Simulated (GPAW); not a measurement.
Crystal: Hf.

```
CELL_PARAMETERS angstrom
3.19670 0.00000 0.00000
-1.59835 2.76842 0.00000
0.00000 0.00000 5.05780
ATOMIC_POSITIONS crystal
Hf 0.66667 0.33333 0.75000
Hf 0.33333 0.66667 0.25000
```

- Program: GPAW 26.7.0
- Task: relaxation of cell and atoms
- Functional: LDA
- Potentials or basis: the program's PAW data sets (release 1.2.1) made for this functional
- Cutoff: 600 eV
- Basis: pw
- k mesh: 10 × 10 × 5
- Occupations: fermi-dirac, width 0.05 eV
- Spin: no spin polarisation

At the start: pressure -7.5 GPa; volume 22.38 Å³/atom.

Task: Where does the relaxation end?

Result: Over 10 steps the energy falls by 38.0 meV/atom and the volume is 20.88 Å³/atom (-6.7 %); space group P6_3/mmc (No. 194, to 0.05 Å).

The path:
```csv
step,energy change (eV),largest force (eV/Å),pressure (GPa),volume (Å³)
1,0.0000,0.0000,-7.53,44.76
2,-0.0299,0.0000,-5.99,44.06
3,-0.0650,0.0000,-3.02,42.84
4,-0.0750,0.0000,1.03,41.40
5,-0.0751,0.0000,0.97,41.42
6,-0.0754,0.0000,0.85,41.46
7,-0.0756,0.0000,0.67,41.52
8,-0.0758,0.0000,0.46,41.59
9,-0.0760,0.0000,0.22,41.67
10,-0.0760,0.0000,-0.03,41.75
```

Final structure:
```cif
data_structure
_symmetry_space_group_name_H-M 'P 1'
_symmetry_Int_Tables_number 1
_cell_length_a 3.1251
_cell_length_b 3.1251
_cell_length_c 4.9368
_cell_angle_alpha 90.000
_cell_angle_beta 90.000
_cell_angle_gamma 120.000
_cell_volume 41.75
loop_
_atom_site_label
_atom_site_type_symbol
_atom_site_fract_x
_atom_site_fract_y
_atom_site_fract_z
_atom_site_occupancy
Hf1 Hf 0.66667 0.33333 0.75000 1
Hf2 Hf 0.33333 0.66667 0.25000 1
```

Caveat: the real-space grid changes only in steps as the cell moves.

Time and hardware: the LDA cell relaxation behind this (2 atoms in its input) took 4.3 min of wall time on one thread of Arm Neoverse V1. The host was shared with other jobs.
